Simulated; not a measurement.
A plane-wave DFT run (scalar-relativistic PAW potentials unless the input names others): input and command.

```yaml
crystal:
  lattice:
    - [1.5245229652, 0.8801837444, 3.5813283468]
    - [-1.5245229652, 0.8801837444, 3.5813283468]
    - [0.0, -1.7603674887, 3.5813283468]
  atoms:
    - { symbol: Mg, position: [0.0, 0.0, 0.0] }
    - { symbol: O, position: [0.428786, 0.428786, 0.428786] }
    - { symbol: O, position: [0.571214, 0.571214, 0.571214] }
basis:
  ecutwfc: 420
kpoints:
  mp_grid: { grid: [12, 12, 12] }
hamiltonian:
  xc: lda
scf:
  occupations: { method: gaussian, width: 0.05 }
  mixing: { algorithm: anderson, beta: 0.005, ndim: 1 }
  max_iter: 100
output:
  forces: true
  eigenvalues: true
  stress: true
```

```bash
dft run input.yaml --threads 1 --pin off --max-ram 1228MiB --backend cpu --events-out ev --progress --plain --runs-dir out
```

Abridged log:
```
Pseudopotentials: kind: paw
Pseudopotential: Mg, paw, valence charge 10, recommended cutoff 420 eV (normal)
Pseudopotential: O, paw, valence charge 6, recommended cutoff 420 eV (normal)
Functional definition: SPW92
Crystal: 3 atoms, lattice volume = 28.834 Å³
Basis set: ecut = 420 eV, 569 PW (Γ)
Bands: 15, of which v1, the nominal top of the filled ones, is band 11 counted from 1 (10 counted from 0)
Symmetry: 12 space group operations
Space group: R-3m (ITA 166), of the structure as read, at distance tolerance 3.1e-5 Å
k-points: 189 of 1728
Initial density: superposition of atomic densities (neutral atoms: chi_scale 0, normalization atom), corrected by the library's trained network
Initial wavefunctions: pseudopotential atomic-orbital guess
Functional: x = slater, c = lda
SCF iter   1: F=—  HF=-3012.072880 eV  |F-HF|=—  |Δ(HF+E_count)|=         —  Δρ=1.72e-2  dr2=7.86e-2  ethr=1.77e-3  ⟨swp⟩=5.4  Hψ=15459  notcnv=0
SCF iter   2: F=—  HF=-3012.072306 eV  |F-HF|=—  |Δ(HF+E_count)|=   5.74e-4  Δρ=1.72e-2  dr2=7.78e-2  ethr=3.57e-4  ⟨swp⟩=1.0  Hψ=4347  notcnv=0
SCF iter   3: F=—  HF=-3012.071859 eV  |F-HF|=—  |Δ(HF+E_count)|=   4.47e-4  Δρ=1.70e-2  dr2=7.66e-2  ethr=3.54e-4  ⟨swp⟩=1.0  Hψ=2835  notcnv=0
SCF iter   4: F=—  HF=-3012.071416 eV  |F-HF|=—  |Δ(HF+E_count)|=   4.43e-4  Δρ=1.69e-2  dr2=7.54e-2  ethr=3.48e-4  ⟨swp⟩=1.0  Hψ=2835  notcnv=0
SCF iter   5: F=—  HF=-3012.070980 eV  |F-HF|=—  |Δ(HF+E_count)|=   4.35e-4  Δρ=1.67e-2  dr2=7.42e-2  ethr=3.43e-4  ⟨swp⟩=1.0  Hψ=2835  notcnv=0
SCF iter   6: F=—  HF=-3012.070552 eV  |F-HF|=—  |Δ(HF+E_count)|=   4.28e-4  Δρ=1.66e-2  dr2=7.30e-2  ethr=3.37e-4  ⟨swp⟩=1.0  Hψ=2835  notcnv=0
SCF iter   7: F=—  HF=-3012.070131 eV  |F-HF|=—  |Δ(HF+E_count)|=   4.22e-4  Δρ=1.65e-2  dr2=7.19e-2  ethr=3.32e-4  ⟨swp⟩=1.0  Hψ=2835  notcnv=0
SCF iter   8: F=—  HF=-3012.069716 eV  |F-HF|=—  |Δ(HF+E_count)|=   4.14e-4  Δρ=1.63e-2  dr2=7.07e-2  ethr=3.27e-4  ⟨swp⟩=1.0  Hψ=2835  notcnv=0
   ...
SCF iter  29: F=—  HF=-3012.062417 eV  |F-HF|=—  |Δ(HF+E_count)|=   2.93e-4  Δρ=1.37e-2  dr2=5.07e-2  ethr=2.34e-4  ⟨swp⟩=1.0  Hψ=2835  notcnv=0
SCF iter  30: F=—  HF=-3012.062128 eV  |F-HF|=—  |Δ(HF+E_count)|=   2.89e-4  Δρ=1.36e-2  dr2=4.99e-2  ethr=2.30e-4  ⟨swp⟩=1.0  Hψ=2835  notcnv=0
SCF iter  31: F=—  HF=-3012.061859 eV  |F-HF|=—  |Δ(HF+E_count)|=   2.69e-4  Δρ=1.35e-2  dr2=4.91e-2  ethr=4.55e-6  ⟨swp⟩=1.1  Hψ=6615  notcnv=0
Mixer restart at iter 31: flushing history
iteration 31: the SCF's residuals had fallen too slowly under its mixing. It goes on by minimising its free energy, and can end on another state than longer mixing would; under `scf.algorithm: density_mixing` no SCF does so, but by `scf.convergence.dm_fallback`
SCF iter  32: F=—  HF=-3012.048817 eV  |F-HF|=—  |Δ(HF+E_count)|=   1.30e-2  Δρ=8.49e-3  dr2=1.36e-2  ethr=4.55e-6  ⟨swp⟩=3.7  Hψ=26345  notcnv=0
SCF iter  33: F=—  HF=-3012.043728 eV  |F-HF|=—  |Δ(HF+E_count)|=   5.09e-3  Δρ=4.80e-4  dr2=3.74e-5  ethr=4.55e-6  ⟨swp⟩=2.9  Hψ=16521  notcnv=0
SCF iter  34: F=—  HF=-3012.043694 eV  |F-HF|=—  |Δ(HF+E_count)|=   3.41e-5  Δρ=2.96e-5  dr2=2.25e-7  ethr=1.70e-7  ⟨swp⟩=2.0  Hψ=9481  notcnv=0
SCF iter  35: F=-3012.043694 eV  HF=-3012.043694 eV  |F-HF|=1.39e-10  |Δ(HF+E_count)|=   8.54e-8  Δρ=1.01e-6  dr2=3.35e-10  ethr=4.55e-10  ⟨swp⟩=3.0  Hψ=9993  notcnv=0
SCF iter  36: F=-3012.043694 eV  HF=-3012.043694 eV  |F-HF|=1.39e-10  |Δ(HF+E_count)|=  9.09e-13  Δρ=1.01e-6  dr2=3.35e-10  ethr=1.52e-12  ⟨swp⟩=1.9  Hψ=9784  notcnv=0
SCF 1 converged in 36 iterations: F = -3012.043694 eV  dr2 = 3.35e-10
SCF converged after 36 iterations
Free energy (F): -3012.043694 eV
Harris-Foulkes:  -3012.043694 eV  (|F-HF|=1.39e-10)
Internal energy: -3012.043694 eV  (E = F + TS)
E sigma→0 (E₀):  -3012.043694 eV
Fermi energy:    7.433887 eV
--- Forces (eV/Å), atoms counted from 1 ---
  atom   1  Mg     0.00000000     0.00000000     0.00000000
  atom   2  O      0.00000000     0.00000000     1.57362109
  atom   3  O      0.00000000     0.00000000    -1.57362109
--- Stress (GPa, compression-positive) ---
        6.452396       0.000000       0.000000
        0.000000       6.452396       0.000000
        0.000000       0.000000     -24.355962
  P = ⅓ Tr σ = -3.8171 GPa (-38.171 kbar)
```

One setting here is unusual or wrong in general: mixing far too weak (scf.mixing: not typed → {"algorithm": "anderson", "beta": 0.005, "ndim": 1}). For this cell it did little harm to the result: the run converged in 36 SCF iterations (reference: 6) with an energy at zero smearing within 0.01 meV/atom of the reference's, pressure -3.82 GPa, largest force 1.574 eV/Å, gap on the mesh 1.49 eV. A reference run from the same start on usual settings converged with pressure -3.82 GPa, largest force 1.574 eV/Å, gap on the mesh 1.49 eV.

Cost: 3 timed runs behind this (inputs of 3 atoms) needed 2.2 to 14 s of wall time each, on one thread (processor not recorded). The program was a development build.
